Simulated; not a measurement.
Runs of the program on GdTlS2. The structure is trigonal, space group R-3m (No. 166). The conventional cell has a = 4.067 Å, b = 4.067 Å, c = 22.461 Å, α = 90.00°, β = 90.00°, γ = 120.00°. Tl (site symmetry -3m) has 6 S at 3.25 Å as nearest neighbours. Gd (site symmetry -3m) has 6 S at 2.79 Å as nearest neighbours. Around S (site symmetry 3m) lie 3 Gd at 2.79 Å. The cell comes from a database or a generator and needn't be the stable form of this composition.

| level | U | hubbard projectors | double counting | gap on the mesh (eV) | pressure (GPa) | moment (μB) | relaxed volume (Å³/atom) |
| --- | --- | --- | --- | --- | --- | --- | --- |
| LDA+U | Gd f U = 2 eV | ortho-atomic (the default) | fll (the default) | 0.93 | 0.0 | 7.00 | (b) |
| LDA+U | Gd f U = 4 eV | ortho-atomic (the default) | fll (the default) | 0.90 | 0.0 | 7.00 | 24.70 |
| LDA+U | Gd f U = 3 eV | ortho-atomic (the default) | fll (the default) | 0.92 | 0.0 | 7.00 | (a) |
| LDA+U | Gd f U = 8 eV | ortho-atomic (the default) | fll (the default) | 0.87 | 0.0 | 7.00 | 24.76 |
| LDA | - | - | - | (c) | 0.0 | 7.00 | 24.63 |

Alike in all rows: task relaxation of cell and atoms; potentials or basis built-in PAW; spin collinear, ferromagnetic start; cell relaxed; k mesh 8 × 8 × 8; cutoff (eV) 420; smearing fermi-dirac 0.05 eV.

Q: Estimate the missing entries.

A: (a) 24.68; (b) 24.67; (c) 0.52.

Caveats: the plane-wave basis is chosen anew once the cell has moved, so the energies of steps on either side of that aren't comparable; spin-orbit coupling is left out, which as a rule narrows the gap of such compounds by several tenths of an eV; a cell with one magnetic atom can't hold antiferromagnetic order, which such compounds often take; the PAW data sets come from PBE, with cores solved anew for the run's functional, which leaves a small shift of forces and pressure; the magnetic or orbital state may not be the lowest (some runs); without U or exact exchange the f levels are misplaced, which can shift volumes (some runs).

A k mesh can miss the band edges, and the runs leave out spin-orbit coupling on Gd, Tl.

Wall times with 4 atoms in the input: LDA cell relaxation, 97 s; LDA+U cell relaxation (4 runs), 1.8 to 2.2 min each. They ran on 2 threads of Arm Neoverse V1. Launch command: `dft run input.yaml --threads 2 --pin off --max-ram 5632MiB --backend cpu --events-out ev --progress --plain --runs-dir out`. The times give a sense of scale, and aren't a controlled comparison. The hosts were shared, so the times are rough. The program was a development build.
